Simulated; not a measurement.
Relaxed sheet of MoSe$_{2}$, cell area A = 9.330 Å²:

```xyz
3
Lattice="3.2822 0.0000 0.0000 -1.6411 2.8425 0.0000 0.0000 0.0000 32.6832" Properties=species:S:1:pos:R:3 pbc="T T F"
Se    0.0000    1.8950   14.6662
Mo    0.0000    0.0000   16.3412
Se    0.0000    1.8950   18.0163
```

All numbers below come from DFT PBE+D3(BJ), scalar-relativistic, plane waves, PAW. Settings: cutoff 420 eV, Γ-centred mesh 12×12×1 on the computed 3-atom cell, Gaussian smearing of 0.02 eV; no spin polarisation. No periodic images along c.

Under strain along x with y held, atoms relaxed, stress positive in compression; ΔE is the free energy at this smearing, of which the stress is the derivative:

```csv
strain (%),σxx (N/m),σyy (N/m),ΔE (meV/cell),thickness (Å)
-2,2.543,0.472,14.37,3.373
+2,-2.126,-0.482,12.76,3.326
```

**Question.** Which in-plane elastic constants follow from the stresses?

**Answer.** Central differences over Δε = 0.04 give C11 = 116.7 N/m from the stress along the strain and C12 = 23.8 N/m from the stress across it. The sheet is hexagonal, so C22 = C11: Poisson's ratio is C12/C11 = 0.20, Young's modulus (C11² − C12²)/C11 = 112 N/m and the shear modulus (C11 − C12)/2 = 46.4 N/m.

**Question.** Do the energies agree?

**Answer.** The second difference [ΔE(−ε) + ΔE(+ε)]/(A·ε²) = (14.37 + 12.76) meV/(9.330 Å² × 0.0004) × 16.02 N/m per eV/Å² = 116.5 N/m should equal C11 = 116.7 N/m; they differ by 0.2 %, so the two routes agree. The stress in compression and in tension differ in size because of the third-order constants.

**Question.** The unstrained thickness between the outer atoms is 3.350 Å. How does it respond?

**Answer.** d ln t/dε = (3.326 − 3.373)/(3.350 × 0.04) = -0.35: the sheet thins as it is stretched, as its bonds turn towards the plane.

**Question.** The gap on the k mesh is 1.526 eV at −2 %, 1.555 eV unstrained and 1.453 eV at +2 %. What is its slope?

**Answer.** On the stretched side -51 meV a percent, on the compressed side 14 meV a percent. The slopes differ in sign or size, which suggests that different band extrema set the gap on the two sides.

The reference crystal is a form of MoSe2, which isn't its usual structure.

The sheet resists stretching strongly but couples only weakly to the transverse in-plane direction, with C11 = 116.7 N/m against C12 = 23.8 N/m. The stiffness comes from the covalent Mo d–Se p network. Because the selenium layers can move towards the metal plane, part of the strain is taken up by bond angles rather than bond lengths, which softens the in-plane response. The larger stress in compression reflects the usual anharmonicity of bonds, whose repulsion steepens as they shorten.

The gap falls on both sides of the unstrained state, so a single deformation potential can't describe it. In trigonal-prismatic MoSe2 the band edges at K are mainly Mo d states, while the competing conduction valley between Γ and K carries more Se p character and responds differently to strain. Compression probably brings that valley below the one at K, whereas tension narrows the gap at K itself. Spin-orbit coupling, which splits the valence edge at K strongly, would lower the gap there and could shift the strain at which the extrema change over.

Wall-clock times with 3 atoms in the input, where recorded: PBE+D3(BJ) relaxation (3 runs), 9.2 to 11 s each on 4 threads; PBE+D3(BJ) cell relaxation (2 runs), 6.3 to 42 s each on 1 to 4 threads. They ran on AMD EPYC 9R45 (Zen 5) or Arm Neoverse V2. Launch command of the longest: `dft run input.yaml --threads 1 --pin off --max-ram 2560MiB --backend cpu --events-out ev --progress --plain --runs-dir out`. The times give a sense of scale, and aren't a controlled comparison. The hosts were shared, so the times are rough. The program was a development build.
